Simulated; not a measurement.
**Calculated ⁹¹Zr nuclear quadrupole resonance for Zr3N4**

Cell: a Materials Project structure (computed, not necessarily an observed phase).

Space group I-43d (No. 220); a = 6.7752 Å.

```csv
site,Wyckoff,site symmetry,x,y,z
Zr,12a,-4..,0.0000,0.7500,0.1250
N,16c,.3.,0.3152,0.3152,0.3152
```

One atom of each set is listed; the run and its k-mesh use a cell of 14 atoms with edges of 5.87, 5.87, 5.87 Å.

Level of theory: DFT, PBE, plane waves and PAW, scalar-relativistic, 420 eV cutoff, Γ-centred 6×6×6 k-points, Fermi–Dirac smearing 0.02 eV.

⁹¹Zr: I = 5/2, Q = -176.0 mb (year-2017 value). Static lattice, zero field.

**Question.** The simulated lines lie at 7.88, 15.8 MHz. What are |C_Q|, η and |V_zz| at Zr?

**Answer.** For I = 5/2 and η = 0 the lines are 3|C_Q|/20 and twice that; η pulls their ratio below 2. Here |C_Q| = 52.5 MHz, η = 0.00 and |V_zz| = 12.34 × 10²¹ V/m². The calculation gives V_zz positive; the lines don't show the sign. The site has 8 N at 2.22–2.48 Å.

An axis of threefold or higher order runs through Zr, so V_zz lies along it and η is zero.

Without spin–orbit coupling (the program notes it for Zr) the gradients can shift by some per cent, and by up to a factor of two, as the program warns.

Hardware: 1 thread of Arm Neoverse V1 (aarch64; 8 cores open to the job, memory cap 2.5 GiB, no GPU), a shared host with a load of 0.5 a core. Wall time 27 s, CPU time 27 s, peak memory 0.45 GiB.
